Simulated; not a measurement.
**MgTe: Wannier inputs, tried as typed**

Which of these Wannier inputs for MgTe end well? Each is run as it stands.

Method: plane waves, PAW; the settings change from run to run, as each input shows.

2 further runs of the same task are left out: 2 that didn't finish.

## Step 1: Starting point

Symmetry: P6_3mc, No. 186, hexagonal system. Conventional cell: a = 4.578 Å, b = 4.578 Å, c = 7.456 Å, α = 90.00°, β = 90.00°, γ = 120.00°. Mg (site symmetry 3m) has 4 Te at 2.80 Å as nearest neighbours. Around Te (site symmetry 3m) lie 4 Mg at 2.80 Å.

Coordinates:

```
Mg Te
1.0
     4.57751    0.00000    0.00000
    -2.28876    3.96424    0.00000
     0.00000    0.00000    7.45558
Mg Te
2 2
Cartesian
  0.0000 2.6428 0.0328
  2.2888 1.3214 3.7606
  0.0000 2.6428 2.8376
  2.2888 1.3214 6.5654
```

Cell and atoms come from an earlier r2SCAN relaxation. No run includes spin-orbit coupling, which matters for Te.

## Step 2: Input 1

The input, input.yaml:

```yaml
crystal:
  lattice:
    - [4.5775104488, 0.0, 0.0]
    - [-2.2887552244, 3.9642403347, 0.0]
    - [0.0, 0.0, 7.4555751524]
  atoms:
    - { symbol: Mg, position: [0.3333333333, 0.6666666667, 0.004397734] }
    - { symbol: Mg, position: [0.6666666667, 0.3333333333, 0.504397734] }
    - { symbol: Te, position: [0.3333333333, 0.6666666667, 0.380602266] }
    - { symbol: Te, position: [0.6666666667, 0.3333333333, 0.880602266] }
kpoints:
  mp_grid: { grid: [6, 6, 4] }
  band_path:
    path:
      - [[0.0, 0.0, 0.0], [0.5, 2.444598462679e-17, 2.307465725593e-34], [0.3333333333333, 0.3333333333333, 2.204634878045e-34], [0.0, 0.0, 0.0], [1.844344048369e-51, 6.186148936583e-52, 0.5], [0.5, 2.444598462679e-17, 0.5], [0.3333333333333, 0.3333333333333, 0.5], [1.844344048369e-51, 6.186148936583e-52, 0.5]]
      - [[0.5, 2.444598462679e-17, 0.5], [0.5, 2.444598462679e-17, 2.307465725593e-34]]
      - [[0.3333333333333, 0.3333333333333, 0.5], [0.3333333333333, 0.3333333333333, 2.204634878045e-34]]
    npoints: 10
hamiltonian:
  xc: pbe
scf:
  occupations: { method: fixed }
  n_extra_bands: 16
output:
  forces: false
  stress: false
  eigenvalues: true
  wannier:
    kmesh: [1, 1, 1]
    projections:
      - { species: Te, l: s, shell: 5 }
      - { species: Te, l: p, shell: 5 }
      - { species: Mg, l: s, shell: 3 }
      - { species: Mg, l: p, shell: 3 }
    minimise: true
    write_hr: true
    conv_tol: 1.0e-08
    max_iter: 1000
    disentanglement: { window: [-21.7, 22.77], frozen_window: [-3.7, 8.27] }
  write_density: true
  write_potential: true
  elf: true
  volumetric_format: npy
```

On the command line:

```
$ dft run input.yaml --threads 4 --pin off --max-ram 3686MiB --backend cpu --events-out ev --progress --plain --runs-dir out
```

Output (excerpt; [...] marks lines left out):

```text
Warning: RAYON_NUM_THREADS=4 ignored (pool sized by the plan → 4); use --threads N
Mg: the file doesn't list 3p, so it is added from the neutral free atom; the dataset's partial waves leave at most 1.8e-2 of an orbital's norm unspanned inside its sphere
scf.n_extra_bands = 16 over 26 filled bands (N_el = 52.0): the run solves 42 bands
[...]
Pseudopotentials: kind: paw
Pseudopotential: Mg, paw, valence charge 10, recommended cutoff 420 eV (normal), Mg.paw
Pseudopotential: Te, paw, valence charge 16, recommended cutoff 420 eV (normal), Te.paw
Functional definition: PBE
[...]
Crystal: 4 atoms, lattice volume = 135.291 Å³
Basis set: ecut = 420 eV, 2647 PW (Γ)
Bands: 42, of which v1, the nominal top of the filled ones, is band 26 counted from 1 (25 counted from 0)
Symmetry: 12 space group operations
Space group: P63mc (ITA 186), of the structure as read, at distance tolerance 5.1e-5 Å
k-points: 21 of 144 (time reversal used)
[...]
SCF iter   1: F=—  HF=-17811.047918 eV  |F-HF|=—  |Δ(HF+E_count)|=         —  Δρ=8.29e-4  dr2=1.73e-3  ethr=1.77e-3  ⟨swp⟩=5.0  Hψ=3034  notcnv=0  defer=291
[...]
SCF iter   6: F=-17811.044410 eV  HF=-17811.044410 eV  |F-HF|=1.22e-8  |Δ(HF+E_count)|=   4.57e-7  Δρ=4.40e-6  dr2=2.24e-8  ethr=1.92e-10  ⟨swp⟩=14.2  Hψ=5566  notcnv=0
[...]
NSCF: frozen V_eff on 93 k-points
NSCF: frozen V_eff on 1 k-points
NSCF: frozen V_eff on 1 k-points
SCF converged after 6 iterations
Free energy (F): -17811.044410 eV
[...]
E sigma→0 (E₀):  -17811.044410 eV
Fermi energy:    4.304480 eV
[...]
--- Band table (eV; the first three rows and the last of 21) ---
[...]
Wannier search: line search 1 of at most 1000: gauge-dependent spread (as the search counts it) 7.1160531 Å², largest recent change 1.1e0 Å² and fall left 9.5e-2 Å² against conv_tol 1.0e-8 Å², 0 stops escaped
```

Wall time 11 s (4 threads of Arm Neoverse V1, shared host); peak memory 0.59 GiB.

The windows are typed on the program's own energy scale, on which the last band filled by count tops at 4.30 eV.

The head of wannier.spreads.toml:

```toml
omega_i_ang2 = 12.24042828482412
omega_d_ang2 = 0.014208976463943769
omega_od_ang2 = 2.6206828433838303
omega_total_ang2 = 14.875320104671893
least_projectability = 0.6509082718140385
b_vectors_match_mmn = true
n_iter = 43
converged = true
rejected_fitted_steps = 3
dis_converged = true
dis_n_iter = 155
dis_n_moved = 0
```

The functions (centres in Å, on-site energies from the top of the filled bands):

```tsv
n	x	y	z	spread (Å²)	on-site (eV)	nearest atoms	distance (Å)
1	0.000	1.762	2.896	0.965	0.182	Te3	0.88
2	2.289	2.202	6.624	0.965	0.182	Te4	0.88
3	0.000	2.785	3.558	0.841	-1.637	Te3	0.73
4	1.378	2.392	2.964	0.930	1.548	Te3	1.41
5	0.000	2.790	2.222	0.818	-2.043	Te3	0.63
6	2.289	1.179	7.286	0.841	-1.637	Te4	0.73
7	0.911	1.572	6.692	0.930	1.548	Te4	1.41
8	2.289	1.174	5.950	0.818	-2.043	Te4	0.63
9	0.000	2.639	0.922	1.097	3.212	Mg1	0.89
10	2.289	1.326	4.650	1.097	3.212	Mg2	0.89
11	-0.794	3.456	-0.726	0.928	4.623	Mg1	1.37
12	0.794	3.456	-0.726	0.928	4.623	Mg1	1.37
13	-0.911	1.572	-0.764	0.930	1.547	Te4	1.41
14	3.083	0.509	3.002	0.928	4.623	Mg2	1.37
15	1.495	0.509	3.002	0.928	4.623	Mg2	1.37
16	3.200	2.392	2.964	0.930	1.548	Te3	1.41
```

Along the path each interpolated band stays within 0.69, 0.67, 0.98, 0.90, 1.36, 1.36, 2.14, 2.46, 1.77, 0.89, 1.04, 0.75 and so on, 1.33 at most for the rest, eV of the nearest computed level, from the lowest band up; bands outside the frozen window needn't match, and between the mesh's points a coarse mesh lets the others stray too.

Misses of an eV or more mean that the model does not follow those bands.

What is wrong: The run ends without an error, but its result can't be used. The Wannier mesh is a single point. To mend it, use at least a few divisions an axis.

## Step 3: Input 2

input.yaml, as its differences from that of step 2:

```diff
@@ -22,3 +22,3 @@
   occupations: { method: fixed }
-  n_extra_bands: 16
+  n_extra_bands: 8
 output:
@@ -28,16 +28,8 @@
   wannier:
-    kmesh: [1, 1, 1]
-    projections:
-      - { species: Te, l: s, shell: 5 }
-      - { species: Te, l: p, shell: 5 }
-      - { species: Mg, l: s, shell: 3 }
-      - { species: Mg, l: p, shell: 3 }
+    kmesh: [6, 6, 2]
+    projections: [{ species: Mg, l: s, shell: 3 }, { species: Te, l: p, shell: 5 }]
     minimise: true
     write_hr: true
-    conv_tol: 1.0e-08
+    conv_tol: 0.001
     max_iter: 1000
-    disentanglement: { window: [-21.7, 22.77], frozen_window: [-3.7, 8.27] }
-  write_density: true
-  write_potential: true
-  elf: true
-  volumetric_format: npy
+    disentanglement: { window: [-5.7, 18.77], frozen_window: [-2.7, 7.57] }
```

On the command line:

```
$ dft run input.yaml --threads 4 --pin off --max-ram 3686MiB --backend cpu --events-out ev --progress --plain --runs-dir out
```

Output (excerpt; [...] marks lines left out):

```text
Warning: RAYON_NUM_THREADS=4 ignored (pool sized by the plan → 4); use --threads N
scf.n_extra_bands = 8 over 26 filled bands (N_el = 52.0): the run solves 34 bands
[...]
[... 4 set-up lines as earlier in the session ...]
[...]
Crystal: 4 atoms, lattice volume = 135.291 Å³
Basis set: ecut = 420 eV, 2647 PW (Γ)
Bands: 34, of which v1, the nominal top of the filled ones, is band 26 counted from 1 (25 counted from 0)
[... 2 set-up lines as earlier in the session ...]
k-points: 21 of 144 (time reversal used)
[...]
SCF iter   1: F=—  HF=-17811.048307 eV  |F-HF|=—  |Δ(HF+E_count)|=         —  Δρ=8.13e-4  dr2=1.67e-3  ethr=1.77e-3  ⟨swp⟩=5.0  Hψ=2642  notcnv=0  defer=122
[...]
SCF iter   6: F=-17811.044410 eV  HF=-17811.044410 eV  |F-HF|=4.48e-8  |Δ(HF+E_count)|=   7.92e-7  Δρ=6.89e-6  dr2=5.81e-8  ethr=1.92e-10  ⟨swp⟩=10.7  Hψ=3809  notcnv=0
[...]
NSCF: frozen V_eff on 93 k-points
NSCF: frozen V_eff on 17 k-points
[...]
NSCF: frozen V_eff on 17 k-points
the Wannier pass solved 17 of the 72 points of its mesh, and has the states at the others by symmetry: states obtained by the crystal's operations at points that were solved too leave a residual of 4.73e-13 eV (read by the count's bands and the next), within 6.67e-6 eV
SCF converged after 6 iterations
Free energy (F): -17811.044410 eV
[...]
E sigma→0 (E₀):  -17811.044410 eV
Fermi energy:    4.304529 eV
[...]
--- Band table (eV; the first three rows and the last of 21) ---
[...]
Wannier search: line search 1 of at most 1000: gauge-dependent spread (as the search counts it) 1.4923523 Å², largest recent change 1.0e0 Å² and fall left 2.0e-2 Å² against conv_tol 1.0e-3 Å², 0 stops escaped
WARN: <dir> by an estimate from the overlaps, the levels of the selected subspace lie 0.024 eV from the frozen bands on average, midway between mesh points. Up to 0.02 eV counts as a good interpolation. More projections, another frozen window or a finer output.wannier.kmesh can bring them closer
WARN: <dir> 144 periodic images of 128 elements of H(R) lie 4.88e-4 to 1.95e-3 Å beyond their element's nearest image, near the 9.77e-4 Å window within which an element is shared among its images; whether they share it moves the interpolated H(k) by 1.8e-2 eV (Frobenius norm, root mean [...]
```

Wall time 17 s (4 threads of Arm Neoverse V1, shared host); peak memory 0.5 GiB.

The windows are typed on the program's own energy scale, on which the last band filled by count tops at 4.30 eV.

The head of wannier.spreads.toml:

```toml
omega_i_ang2 = 24.41942391044836
omega_d_ang2 = 0.14147368946728509
omega_od_ang2 = 1.3037898228350364
omega_total_ang2 = 25.86468742275068
least_projectability = 0.3546974900560663
b_vectors_match_mmn = true
n_iter = 17
converged = true
rejected_fitted_steps = 0
dis_converged = true
dis_n_iter = 685
dis_n_moved = 0
dis_level_miss = 0.02361592563028106
```

The functions (centres in Å, on-site energies from the top of the filled bands):

```tsv
n	x	y	z	spread (Å²)	on-site (eV)	nearest atoms	distance (Å)
1	0.000	2.643	-0.597	4.282	2.822	Mg1	0.63
2	2.289	1.321	3.131	4.282	2.822	Mg2	0.63
3	0.000	2.643	2.686	2.761	-1.302	Te3	0.15
4	0.000	2.642	2.881	2.945	-0.663	Te3	0.04
5	0.000	2.644	2.881	2.945	-0.663	Te3	0.04
6	2.289	1.321	6.414	2.761	-1.302	Te4	0.15
7	2.289	1.317	6.609	2.944	-0.663	Te4	0.04
8	2.289	1.326	6.609	2.944	-0.663	Te4	0.04
```

Along the path each interpolated band stays within 0.03, 0.02, 0.04, 0.03, 0.04, 0.03, 0.46, 0.65 eV of the nearest computed level, from the lowest band up; bands outside the frozen window needn't match, and between the mesh's points a coarse mesh lets the others stray too.

## Step 4: How the runs ended

```tsv
input	settings	ended	result	fault	time
1	PBE, 16 functions, 1×1×1, window -21.7 to 22.77 eV, frozen -3.7 to 8.27 eV	converged	spread 14.88 Å²	the Wannier mesh is a single point	11 s
2	PBE, 8 functions, 6×6×2, window -5.7 to 18.77 eV, frozen -2.7 to 7.57 eV	converged	spread 25.86 Å²		17 s
```

**Reading.** 2 converged. These numbers test the settings; they aren't properties of the solid.
